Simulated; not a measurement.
# MnPt (P4/mmm): notebook

Runs on MnPt. Level: PBE. Tasks: single point, relaxation of cell and atoms.

All numbers are computed with an electronic-structure code; they aren't measurements. Logs are shortened: lines on timing, memory, paths and dates and some standing lists are left out, and cuts for length are marked.

**1. Starting point**

The structure is tetragonal, space group P4/mmm (No. 123). The conventional cell has a = 2.830 Å, b = 2.830 Å, c = 3.660 Å, α = 90.00°, β = 90.00°, γ = 90.00°. Pt (site symmetry 4/mmm) has 8 Mn at 2.71 Å and 4 Pt at 2.83 Å as nearest neighbours. Around Mn (site symmetry 4/mmm) lie 8 Pt at 2.71 Å and 4 Mn at 2.83 Å.

**2. Single point, PBE, collinear spin, ferromagnetic start**

The input, input.yaml:

```yaml
crystal:
  lattice:
    - [2.83, 0.0, 0.0]
    - [0.0, 2.83, 0.0]
    - [0.0, 0.0, 3.66]
  atoms:
    - { symbol: Pt, position: [0.5, 0.5, 0.5] }
    - { symbol: Mn, position: [0.0, 0.0, 0.0], spin: 4.0 }
kpoints:
  mp_grid: { grid: [9, 9, 7] }
scf:
  occupations: { method: gaussian, width: 0.025 }
hamiltonian:
  xc: pbe
  pseudopotentials: { kind: all_electron, lapw: { basis_error: 0.001 } }
magnetization:
  spin_polarized: true
output:
  forces: true
  stress: true
  eigenvalues: true
```

Potentials or basis: all-electron LAPW, scalar-relativistic.

On the command line:

```
> dft run input.yaml --threads 2 --pin off --max-ram 6144MiB --backend cpu --events-out ev --progress --plain --runs-dir out
```

Log:

```text
Warning: RAYON_NUM_THREADS=2 ignored (pool sized by the plan → 2); use --threads N
LAPW: plane waves up to 8.351 Å⁻¹, error target 1.0e-3 eV per atom; small_component_spin mean_spin; Mn in spheres of 1.315 Å, 15 of its electrons in bands, Dirac shells []; Pt in spheres of 1.397 Å, 42 of its electrons in bands, Dirac shells [] (how accurate: hamiltonian.pseudopotentials.lapw.basis_error, Limitations)
Engine: dft, aarch64-unknown-linux-gnu
Pseudopotentials: kind: all_electron
Pseudopotential: Pt, LAPW, valence charge 42, lapw/all_electron/scalar/gaussian/Pt, Koelling and Harmon's equation, gaussian nucleus
Pseudopotential: Mn, LAPW, valence charge 15, lapw/all_electron/scalar/gaussian/Mn, Koelling and Harmon's equation, gaussian nucleus
Functional definition: PBE
  parameter kappa = 0.804
  parameter beta = 0.06672455060314922
  exchange = pbe_x(kappa = kappa, mu = beta*pi^2/3)
  correlation = pbe_c(beta = beta)
Crystal: 2 atoms, lattice volume = 29.313 Å³
Basis set: ecut = 265.71886752690176 eV, 285 PW (Γ), exchange–correlation at level 2
Bands: 37, of which v1, the nominal top of the filled ones, is band 29 counted from 1 (28 counted from 0)
Symmetry: 16 space group operations
Space group: P4/mmm (ITA 123), of the structure as read, at distance tolerance 3.1e-5 Å
Magnetic group: BNS 123.339 (UNI 999), of the structure as read, at distance tolerance 3.1e-5 Å
k-points: 60 of 567
Non-local potential: Pt, projectors of the file, none
Non-local potential: Mn, projectors of the file, none
Initial density: superposition of atomic densities (chi_scale 0.1, normalization cell)
Starting moments: Σ|m| = 4 μB on 1 of 2 sites
Initial wavefunctions: plane waves of lowest kinetic energy (no species holds an atomic orbital)
Functional: x = pbe(κ = 0.804, μ = 0.2195149727645171), c = pbe(β = 0.06672455060314922)
iter 1 solved again at ethr=4.21e-3 eV; its pass at ethr=1.00e-1 eV (dr2=2.40e0 eV) is discarded
SCF iter   1: F=—  HF=-532487.077326 eV  |F-HF|=—  |Δ(HF+E_count)|=         —  Δρ=4.51e-2 (↑2.55e-2 ↓4.51e-2)  dr2=2.40e0  dr2_m=7.08e-2  M=3.391 μB ∫|m|=3.466 μB  β_m=0.30  ethr=4.21e-3  ⟨swp⟩=2.0  Hψ=28326  notcnv=0
Mixer restart at iter 1: flushing history
preconditioner: auto → Kerker (q_TF=auto, 3.048 Å⁻¹)  [metal: Δε(μ)=0.008 eV  Ē_g=10.899 eV  σ=0.025 eV  W_gap=0.19  n_scr=14 (ndim 8)  ℏωp=28.3 eV  f_vac=0.000  D(μ)=3.14/eV (n_scr^D=36)]
spin=Collinear: Kerker preconditioning applied to the charge; magnetization (m = ρ↑ − ρ↓) channel mixes plain (no charge-response kernel on spin).
iter 2 solved again at ethr=8.84e-5 eV; its pass at ethr=4.21e-3 eV (dr2=5.04e-2 eV) is discarded
SCF iter   2: F=—  HF=-532486.093292 eV  |F-HF|=—  |Δ(HF+E_count)|=   9.84e-1  Δρ=1.15e-2 (↑7.39e-3 ↓1.15e-2)  dr2=5.04e-2  dr2_m=1.44e-2  M=4.120 μB ∫|m|=4.171 μB  β_m=0.27  ethr=8.84e-5  ⟨swp⟩=2.1  Hψ=22504  notcnv=0
SCF iter   3: F=—  HF=-532486.054333 eV  |F-HF|=—  |Δ(HF+E_count)|=   3.90e-2  Δρ=9.08e-3 (↑3.96e-3 ↓9.08e-3)  dr2=2.61e-2  dr2_m=6.83e-3  M=4.061 μB ∫|m|=4.127 μB  β_m=0.64  ethr=8.84e-5  ⟨swp⟩=2.0  Hψ=13546  notcnv=0
SCF iter   4: F=—  HF=-532486.066951 eV  |F-HF|=—  |Δ(HF+E_count)|=         —  Δρ=4.96e-3 (↑3.96e-3 ↓4.96e-3)  dr2=1.47e-2  dr2_m=2.85e-3  M=4.152 μB ∫|m|=4.233 μB  β_m=0.82  ethr=4.58e-5  ⟨swp⟩=2.2  Hψ=13404  notcnv=0
the basis was enlarged: its passes take 2.5 MiB over the memory plan, 2 of 2 planned eigensolver slots
SCF iter   5: F=—  HF=-532486.070367 eV  |F-HF|=—  |Δ(HF+E_count)|=         —  Δρ=1.15e-3 (↑1.02e-3 ↓1.15e-3)  dr2=6.91e-4  dr2_m=1.39e-4  M=4.149 μB ∫|m|=4.253 μB  β_m=0.82  ethr=2.59e-5  ⟨swp⟩=2.1  Hψ=13149  notcnv=0
Mixer restart at iter 5: flushing history
SCF iter   6: F=—  HF=-532486.071454 eV  |F-HF|=—  |Δ(HF+E_count)|=   1.09e-3  Δρ=1.10e-3 (↑9.85e-4 ↓1.10e-3)  dr2=1.89e-3  dr2_m=6.15e-5  M=4.166 μB ∫|m|=4.271 μB  β_m=0.82  ethr=1.21e-6  ⟨swp⟩=2.7  Hψ=12884  notcnv=0
SCF iter   7: F=—  HF=-532486.068730 eV  |F-HF|=—  |Δ(HF+E_count)|=   2.72e-3  Δρ=4.54e-4 (↑4.54e-4 ↓4.45e-4)  dr2=2.50e-4  dr2_m=2.92e-6  M=4.156 μB ∫|m|=4.262 μB  β_m=0.73  ethr=1.21e-6  ⟨swp⟩=2.2  Hψ=12616  notcnv=0
SCF iter   8: F=—  HF=-532486.068678 eV  |F-HF|=—  |Δ(HF+E_count)|=   5.20e-5  Δρ=2.50e-4 (↑2.25e-4 ↓2.50e-4)  dr2=5.35e-5  dr2_m=4.83e-6  M=4.163 μB ∫|m|=4.269 μB  β_m=0.68  ethr=4.39e-7  ⟨swp⟩=2.0  Hψ=12552  notcnv=0
SCF iter   9: F=—  HF=-532486.068614 eV  |F-HF|=—  |Δ(HF+E_count)|=   6.43e-5  Δρ=1.49e-4 (↑1.36e-4 ↓1.49e-4)  dr2=3.24e-5  dr2_m=1.91e-7  M=4.161 μB ∫|m|=4.268 μB  β_m=0.59  ethr=9.38e-8  ⟨swp⟩=2.0  Hψ=12554  notcnv=0
SCF iter  10: F=—  HF=-532486.068608 eV  |F-HF|=—  |Δ(HF+E_count)|=   6.65e-6  Δρ=9.16e-5 (↑9.16e-5 ↓8.59e-5)  dr2=1.21e-5  dr2_m=7.29e-8  M=4.162 μB ∫|m|=4.269 μB  β_m=0.80  ethr=5.68e-8  ⟨swp⟩=2.0  Hψ=12552  notcnv=0
SCF iter  11: F=—  HF=-532486.068608 eV  |F-HF|=—  |Δ(HF+E_count)|=   9.15e-7  Δρ=2.45e-5 (↑2.45e-5 ↓2.25e-5)  dr2=1.05e-6  dr2_m=1.61e-9  M=4.163 μB ∫|m|=4.269 μB  β_m=0.82  ethr=2.12e-8  ⟨swp⟩=2.0  Hψ=12552  notcnv=0
SCF iter  12: F=—  HF=-532486.068608 eV  |F-HF|=—  |Δ(HF+E_count)|=   9.07e-8  Δρ=6.00e-6 (↑5.65e-6 ↓6.00e-6)  dr2=6.54e-8  dr2_m=2.81e-10  M=4.163 μB ∫|m|=4.269 μB  β_m=0.91  ethr=1.84e-9  ⟨swp⟩=2.0  Hψ=12551  notcnv=0
SCF iter  13: F=-532486.068608 eV  HF=-532486.068608 eV  |F-HF|=7.57e-9  |Δ(HF+E_count)|=   2.56e-9  Δρ=2.42e-6 (↑2.42e-6 ↓1.64e-6)  dr2=4.96e-9  dr2_m=2.24e-10  M=4.163 μB ∫|m|=4.269 μB  ethr=1.15e-10  ⟨swp⟩=2.2  Hψ=12584  notcnv=0
SCF 1 converged in 13 iterations: F = -532486.068608 eV  dr2 = 4.96e-9
SCF converged after 13 iterations
Magnetization: 4.1628 μB (30.5814 up, 26.4186 down)
Absolute magnetization: 4.2694 μB (∫|ρ↑−ρ↓|)
Spin contamination: 0.1036 ħ² per cell (⟨S²⟩ above its minimum at these occupations)
Per-site moments (μB) at R_I (Å): [(0.3522302620443938, 1.3966228004304162), (3.7863091139118907, 1.3150832641815093)]
Free energy (F): -532486.068608 eV
Harris-Foulkes:  -532486.068608 eV  (|F-HF|=7.57e-9)
Internal energy: -532486.067960 eV  (E = F + TS)
E sigma→0 (E₀):  -532486.068284 eV
Entropy (-TS):   -0.000648 eV (-0.324 meV/atom)
Fermi energy:    22.369640 eV
--- Per-component energies (eV) ---
  E_band       = -3703.956738
  E_kinetic    = 600820.831136
  E_xc         = -11119.641370
  E_electrostatic = -1122187.257726  (all electrons and nuclei)
  E_smearing   = -0.000648  (= −TS)
  E_closure    = 0.000000  (closes the sum)
  E_atoms      = -532469.954151  (free atoms, spherical and without spin; not in F)
  Σ components = -532486.068608   (vs F -532486.068608, Δ=0.00e0)
  Basis errors (estimates in eV, not in F): energy 2.5e-4 per atom: plane waves 2.1e-4 (1.1e-4 summed), levels above the bands 0.0e0, relativity 4.3e-8, radial functions 4.6e-5, core shells 8.0e-8; eigenvalues (radial functions only) 4.4e-6; not estimated: angular momenta, meshes, grids; target (lapw.basis_error) 1.0e-3; muffin-tin radii Mn 1.315 Å, Pt 1.397 Å
--- Forces (eV/Å), atoms counted from 1 ---
  atom   1  Pt     0.00000000     0.00000000     0.00000000
  atom   2  Mn     0.00000000    -0.00000000     0.00000000
  max |Σ_I F_I| component: 2.47e-30 eV/Å
--- Stress (GPa, compression-positive) ---
        5.913123       0.000000       0.000000
        0.000000       5.913123       0.000000
        0.000000       0.000000       1.482181
  P = ⅓ Tr σ = 4.4361 GPa (44.361 kbar)
--- Band table (eV; the first three rows and the last of 120) ---
  k-point 0 ↑: bands = ["-280.8265", "-280.8170", "-280.8073", "-280.8073", "-280.7688", "-76.1171", "-58.6435", "-44.5669", "-44.5650", "-44.5650", "-44.5579", "-44.5304", "-44.5304", "-44.5233", "-30.3569", "-30.2759", "-30.2759", "-27.3508", "-27.3508", "-27.3292", "13.0757", "16.3318", "16.5052", "19.1011", "19.1011", "19.7412", "20.3877", "21.0257", "21.9398", "22.2814", "22.2814", "25.2864", "32.6421", "32.8303", "32.8303", "38.8432", "39.8843"]
  k-point 1 ↑: bands = ["-280.8265", "-280.8170", "-280.8073", "-280.8073", "-280.7688", "-76.1171", "-58.6435", "-44.5669", "-44.5650", "-44.5650", "-44.5579", "-44.5304", "-44.5304", "-44.5233", "-30.3567", "-30.2754", "-30.2754", "-27.3514", "-27.3514", "-27.3324", "13.3454", "16.4455", "16.6006", "19.1958", "19.1958", "19.5960", "20.4545", "20.9174", "21.8597", "22.0161", "22.0161", "24.0657", "33.4027", "33.4027", "34.1712", "38.1987", "40.4360"]
  k-point 2 ↑: bands = ["-280.8265", "-280.8170", "-280.8073", "-280.8073", "-280.7688", "-76.1170", "-58.6435", "-44.5669", "-44.5650", "-44.5650", "-44.5579", "-44.5304", "-44.5304", "-44.5233", "-30.3563", "-30.2743", "-30.2743", "-27.3527", "-27.3527", "-27.3396", "14.0878", "16.7025", "16.8537", "19.2330", "19.4782", "19.4782", "20.6262", "20.6419", "21.3860", "21.3860", "21.6425", "21.9482", "34.9245", "34.9245", "36.9120", "37.5702", "40.4823"]
  k-point 59 ↓: bands = ["-280.7800", "-280.7759", "-280.7759", "-280.7734", "-280.7468", "-75.8584", "-54.5453", "-44.5087", "-44.5029", "-44.5029", "-44.4956", "-44.4897", "-44.4839", "-44.4839", "-30.1556", "-30.1551", "-30.0325", "-23.4387", "-23.4385", "-23.3543", "17.1002", "17.9254", "17.9957", "20.1756", "21.3738", "21.4782", "21.6790", "23.0287", "24.5348", "25.3587", "28.2990", "29.9492", "29.9608", "31.1220", "31.8480", "32.1598", "33.6008"]
```

It took 32 s on 2 threads of Arm Neoverse V1, shared host; peak memory 0.58 GiB.

Results:

| Property | Result |
| --- | --- |
| Free energy | -532486.0686 eV |
| Pressure | 4.4 GPa |
| Band gap on the k mesh | none (metal or under the smearing width) |
| Net moment | 4.16 μB per cell |
| Absolute moment | 4.27 μB per cell |
| Site moments | Pt +0.35; Mn +3.79 μB |

Stress tensor (GPa, compression positive):
```
5.91 0.00 0.00
0.00 5.91 0.00
0.00 0.00 1.48
```

Spin-orbit coupling is left out, which matters for the levels of Pt.

**3. Single point, PBE, collinear spin, ferromagnetic start**

input.yaml: that of step 2 with these lines changed.

```diff
@@ -11,3 +11,3 @@
 scf:
-  occupations: { method: gaussian, width: 0.025 }
+  occupations: { method: gaussian, width: 0.021 }
 hamiltonian:
```

Potentials or basis: all-electron LAPW, scalar-relativistic.

On the command line:

```
> dft run input.yaml --threads 2 --pin off --max-ram 6144MiB --backend cpu --events-out ev --progress --plain --runs-dir out
```

Run time: 32 s. Hardware: 2 threads of Arm Neoverse V1, shared host; peak memory 0.58 GiB.

It converged, with:

- Free energy: -532486.0685 eV
- Pressure: 4.4 GPa
- Band gap on the k mesh: none (metal or under the smearing width)
- Net moment: 4.16 μB per cell
- Absolute moment: 4.27 μB per cell
- Site moments: Pt +0.35; Mn +3.78 μB

Stress tensor (GPa, compression positive):
```
5.86 0.00 0.00
0.00 5.86 0.00
0.00 0.00 1.50
```

Levels at points of the mesh, in eV from the Fermi level:
Spin up:
```
           k point  band 27  band 28  band 29  band 30  band 31  band 32  band 33  band 34  band 35  band 36
(0.00, 0.00, 0.00)    -1.98    -1.34    -0.43    -0.09    -0.09     2.92    10.27    10.46    10.46    16.47
```
Spin down:
| k point | band 23 | band 24 | band 25 | band 26 | band 27 | band 28 | band 29 | band 30 |
| --- | --- | --- | --- | --- | --- | --- | --- | --- |
| (0.00, 0.00, 0.00) | -5.29 | -2.30 | -2.30 | -1.04 | 0.51 | 1.71 | 2.53 | 2.64 |

The run has no spin-orbit coupling, so splittings on Pt are missing.

(Continued in part 2 of 2.)
